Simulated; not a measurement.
# TiCd

Computed with an electronic-structure code (plane waves, PAW, 420 eV cutoff): PBE, scalar-relativistic, no spin polarisation, 12×12×4 k-mesh, Gaussian smearing of 0.05 eV; PAW files: the program's generated set soft_2.

```
CELL_PARAMETERS angstrom
2.90581 0.00000 0.00000
0.00000 2.90581 0.00000
0.00000 0.00000 9.09117
ATOMIC_POSITIONS crystal
Ti 0.00000 0.50000 0.60772
Ti 0.50000 0.00000 0.39228
Cd 0.00000 0.50000 0.13527
Cd 0.50000 0.00000 0.86473
```

The chain of runs began from a cell as deposited in COD, expanded in volume.

Cell and atoms are those of this level's equilibrium.

Path: Γ–X–M–Γ–Z–R–A–Z | X–R | M–A, with Γ = (0.000, 0.000, 0.000), X = (0.000, 0.500, 0.000), M = (0.500, 0.500, 0.000), Z = (0.000, 0.000, 0.500), R = (0.000, 0.500, 0.500), A = (0.500, 0.500, 0.500) in reciprocal vectors of the calculation's cell.

Bands as a text map, energy in eV from the Fermi level (dashes), each leg drawn with the same width:
```
  4.86 |      *       *  **      *     *            *              **      
  4.57 |           ***     *    *                *   *                     
  4.29 |  ***  ****    **      *         *    *           **         *     
  4.00 |**   **     **   * ****                    **       ***       *    
  3.71 |   *       *  **                  *  *    * **         *   ********
  3.43 |  *       *   **                   ********* *          ***********
  3.14 |**       *   * **   **********  *** *      *  ** *               * 
  2.86 |******* *   *   *   **       ******       * * * *                 *
  2.57 |   *****   *    ***** ******** *****     **  **************       *
  2.29 |**        *       * **********   ***    ** *    **      ***      * 
  2.00 |* *  *   *  ****** * ******** *     **** ****    *    **   ********
  1.71 | * ** ***       * * *        * * *      *    * ** ****        *    
  1.43 |  ***      *     ***          * *      **  ** **             *     
  1.14 |********       * **********************     *  ************ *      
  0.86 |  ***   ***   **** *            *      *      **           *       
  0.57 |   ****      **  **             ***         ***            **      
  0.29 |  *    ******      *          **   ****      * *  *********  **    
  0.00 |**---**-----*--*----**********---**--------*--*-**-------------***-
 -0.29 |***               ****          **       **                       *
 -0.57 |   * *          **    ***     **             * *                   
 -0.86 |    *** ** *    ***      *****  **     **   * * **                 
 -1.14 |   *****  *    *   *           *  *  ** **** * *  *****        ****
 -1.43 |****       *****   ************    **       **  **     ********    
 -1.71 |  *   *   *     *   *            **   **      *                    
 -2.00 |**       *  ******   ****       ** *** *****  *        ************
 -2.29 |      ***  *   *         *     ** *   *    *   *  *****            
 -2.57 |     *    *               *   **            *  *                   
 -2.86 |         *                 ****      *          **                 
        Γ      X      M      Γ      Z      R      A      ZX       RM      A
```

Question: By these bands, is it a metal or an insulator, and if it has a gap, where are the band edges on this path?

Answer: A metal: bands cross the Fermi level.

Cost: the PBE single point behind this (4 atoms in its input) took 36 s on 2 threads of Arm Neoverse V2, with a peak memory of 0.73 GiB. Launch command: `dft run input.yaml --threads 2 --pin off --max-ram 2662MiB --backend cpu --events-out ev --progress --plain --runs-dir out`. The host was shared with other jobs. The program was a development build.
